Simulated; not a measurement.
SnBr2, space group P4_2/mnm, band-curvature effective masses by finite differences

With the DFT code, driven from Python.

At the Python prompt:
```pycon
>>> from dataclasses import dataclass
>>> import warnings
>>> import dft
>>> import numpy as np
>>> from pymatgen.core import Lattice, Structure
>>> from pymatgen.io.ase import AseAtomsAdaptor
>>> @dataclass(frozen=True)
... class Options:
...     functional: str = 'pbesol'
...     cutoff_ev: int = 470
...     mesh: tuple[int, ...] = (4, 4, 4)
...     scf_tol: float = 1e-10
...     occupations: str = 'fixed'
...
>>> settings = Options()
>>> warnings.simplefilter('ignore', dft.DeckWarning)
>>> pmg_structure = Structure(
...     Lattice([(7.046982, 0.0, 0.0), (0.0, 7.046982, 0.0), (0.0, 0.0, 4.425917)]),
...     ['Sn', 'Sn', 'Br', 'Br', 'Br', 'Br'],
...     [
...         (0.0, 0.0, 0.0),
...         (0.5, 0.5, 0.5),
...         (0.298655, 0.298655, 0.0),
...         (0.701345, 0.701345, 0.0),
...         (0.798655, 0.201345, 0.5),
...         (0.201345, 0.798655, 0.5),
...     ],
... )
>>> cell = dft.Crystal.from_ase(AseAtomsAdaptor.get_atoms(pmg_structure))
>>> cell.resolved().sites[-1]
Site(symbol='Br', position=(0.201345, 0.798655, 0.5), moment=None, axis=None, held=None, saved=None)
>>> job = (
...     cell.calculation()
...     .functional(settings.functional)
...     .pseudopotentials('paw')
...     .basis(settings.cutoff_ev)
...     .kpoints(*settings.mesh)
...     .scf(tolerance=settings.scf_tol)
...     .occupations(settings.occupations)
... )
>>> # find the band extrema among the mesh points first
>>> result = job.band_table().run(threads=1)
>>> r = result.report
>>> r['n_electrons']
56.0
>>> levels = np.array(r['eigenvalues_ev'])
>>> filled = round(r['n_electrons'] / 2)
>>> edges = {'top filled band': (filled - 1, levels[:, filled - 1].argmax()), 'lowest empty band': (filled, levels[:, filled].argmin())}
>>> gap = levels[:, filled].min() - levels[:, filled - 1].max()
>>> print(f'gap on the mesh {gap:.3f} eV')
gap on the mesh 1.509 eV
>>> if gap <= 0.05:
...     print('no gap: band-edge masses have no meaning here')
...     edges = {}
...
>>> reciprocal = 2 * np.pi * np.linalg.inv(result.lattice.cell_ang).T
>>> step = 0.01  # 1/A
>>> # m/m_e = (hbar^2/m_e) / (d2E/dk2), with hbar^2/m_e = 7.61996 eV A^2
>>> # a slope that is not zero means that the extremum lies off this mesh point
>>> pairs = [(0, 1), (0, 2), (1, 2)]
>>> moves = [sign * axis for axis in np.eye(3) for sign in (-1, 1)]
>>> moves += [s1 * np.eye(3)[i] + s2 * np.eye(3)[j] for i, j in pairs for s1 in (1, -1) for s2 in (1, -1)]
>>> for name, (band, index) in edges.items():
...     together = int(np.sum(np.abs(levels[index] - levels[index, band]) < 2e-3))
...     print(name, 'at k =', np.round(r['kpoints_frac'][index], 4), f'E = {levels[index, band]:.4f} eV, degeneracy {together}')
...     centre = np.array(r['kpoints_frac'][index]) @ reciprocal
...     points = [centre] + [centre + step * move for move in moves]
...     table = job.band_structure(points, intervals=1, cartesian=True).run(threads=1).band_structure().channels[0].eigenvalues_ev
...     if together > 1:
...         level = np.flatnonzero(np.abs(levels[index] - levels[index, band]) < 2e-3)
...         along = (table[1, level] + table[2, level] - 2 * table[0, level]) / step ** 2
...         print('  degenerate level, no single mass tensor; masses of its branches along x:', np.round(7.61996 / along, 3), 'm_e')
...         continue
...     e = table[:, band]
...     hessian = np.diag((e[1:7:2] + e[2:7:2] - 2 * e[0]) / step ** 2)
...     for (i, j), (pp, pm, mp, mm) in zip(pairs, e[7:].reshape(3, 4)):
...         hessian[i, j] = hessian[j, i] = (pp - pm - mp + mm) / (4 * step ** 2)
...     curvatures, axes = np.linalg.eigh(hessian)
...     slope = (e[2:7:2] - e[1:7:2]) / (2 * step)
...     print('  slope (eV A):', np.round(slope, 3) + 0.0, '' if np.abs(slope).max() < 0.05 else '- no extremum here, so these are local curvatures and no band-edge masses')
...     for curvature, axis in zip(curvatures, axes.T):
...         print(f'  principal mass {7.61996 / curvature:8.3f} m_e along', np.round(axis, 2) + 0.0)
...
top filled band at k = [0.   0.   0.25] E = 3.1642 eV, degeneracy 1
  slope (eV A): [ 0.     0.    -0.861] - no extremum here, so these are local curvatures and no band-edge masses
  principal mass   -0.634 m_e along [0. 0. 1.]
  principal mass   -0.790 m_e along [0.04 1.   0.  ]
  principal mass   -0.790 m_e along [ 1.   -0.04  0.  ]
lowest empty band at k = [ 0.  -0.5 -0.5] E = 4.6735 eV, degeneracy 2
  degenerate level, no single mass tensor; masses of its branches along x: [0.192 0.192] m_e
```

Caveats:
- Semilocal gaps usually lie well under measured ones.
- The computed bands are complete only to about 3.4 eV above the Fermi level.
- The structure comes from a database of computed cells and needn't be a stable or known phase.
- Levels are Kohn-Sham eigenvalues on this mesh, without spin-orbit coupling.
- The masses are finite-difference curvatures at extrema found on a coarse mesh, which needn't be the true band edges; a step that is long against the gap makes them too heavy. At a valence maximum the curvature is negative (the hole mass is its size); mixed signs mark a saddle. Spin-orbit coupling is left out, and light masses scale with the Kohn-Sham gap.
- Timing: 30 s on 1 thread of Arm Neoverse V2, on a shared host, peak memory 0.59 GiB.
